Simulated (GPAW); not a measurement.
# BaC2 and the effect of the functional

It takes space group I4/mmm (No. 139, tetragonal). Conventional cell: a = 4.407 Å, b = 4.407 Å, c = 7.269 Å, α = 90.00°, β = 90.00°, γ = 90.00°. Ba (site symmetry 4/mmm) is surrounded by 10 C at 3.00 to 3.18 Å. C (site symmetry 4mm) is surrounded by 1 C at 1.26 Å.

The cell comes from a database or a generator and needn't be the stable form of this composition.

Kept alike: task band structure; k mesh 6 × 6 × 6; occupations fermi-dirac, width 0.05 eV; no spin polarisation. Program: GPAW, potentials by row: the program's PAW data sets (release 1.2.1) made for this functional (LDA); PAW data sets generated for this functional (PBEsol); GPAW PAW data sets (gpaw-data 1.2.1) (r2SCAN), cutoff 800 eV. The mesh is that of the run's cell of 3 atoms. No spin-orbit coupling.

| functional | band gap (eV) | pressure (GPa) |
| --- | --- | --- |
| LDA | 1.473 | -3.97 |
| PBEsol | 1.526 | -2.08 |
| r2SCAN | 1.938 | -1.12 |

Pressure is positive in compression; the values hold the error of the finite cutoff, so their zero can differ a little from the energy's minimum. Gaps are the smaller of the mesh's and the band path's.

The band gap runs from 1.473 (LDA) to 1.938 eV (r2SCAN). The pressure runs from -3.97 (LDA) to -1.12 GPa (r2SCAN). A positive pressure means that the functional's own cell is larger than the one given, a negative one that it is smaller.

Wall-clock times with 3 atoms in the input: LDA band structure, 76 s; PBEsol band structure, 80 s; r2SCAN band structure, 3.7 min. They ran on one thread of Arm Neoverse V2. This isn't a like-for-like benchmark. The hosts were shared, so the times are rough.
